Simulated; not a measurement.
**ZrCu: enthalpy against pressure**

ZrCu, Pm-3m, a = 3.225 Å. The structure is a Materials Project entry; whether it is the stable form wasn't checked. The program: PBEsol, PAW, 420 eV, Γ-centred 14×14×14 mesh on 2 atoms, Gaussian smearing 0.10 eV; no spin polarisation. Cell and atoms are relaxed at each pressure, and no other structure is tried, so the rows at high pressure may lie past a change of phase. y is the enthalpy over the state at zero pressure; there V0 = 16.772 Å³/atom. The pressures are the targets, met within 0.01 GPa.

| P (GPa) | y (eV/atom) |
| --- | --- |
| -3.0 | -0.3177 |
| 0.0 | 0.0000 |
| 3.0 | 0.3105 |
| 8.0 | 0.8142 |
| 15.0 | ? |
| 30.0 | 2.8731 |
| 60.0 | 5.4007 |

Question: Fit y = c1 P + c2 P² + c3 P³ to the other rows, say what c1 and c2 mean, and predict the missing value.

Answer: Least squares on the rows shown. y = 0.10449 P − 0.00034032 P² + 1.6502×10⁻⁶ P³. Since dH/dP = V, c1 is V0: 0.10449 eV/GPa × 160.2 = 16.739 Å³ against 16.772; c2 = −V0/(2B0) gives B0 = 154 GPa, where a Birch–Murnaghan fit to the volumes of the same runs (not shown) gives 131 GPa: a cubic over this range folds the higher terms into c2. At P = 15.0 the fit asked for gives 1.4963 eV/atom. The run gave 1.4942 eV/atom, so the fit is 0.0021 eV/atom too high, 0.037 % of the span of the series, against an rms of 0.0006 eV/atom on the fitted rows. With a term in P⁴ added, a fit to the same known rows predicts 1.4938 eV/atom, so most of the miss is curvature that the known rows already hold.

Cost: 7 of the runs behind this (inputs of 2 atoms) took 6.4 to 26 s of wall time each (median 7.5 s), on one thread (processor not recorded). Among them: PBEsol cell relaxation, 26 s. The program was a development build.
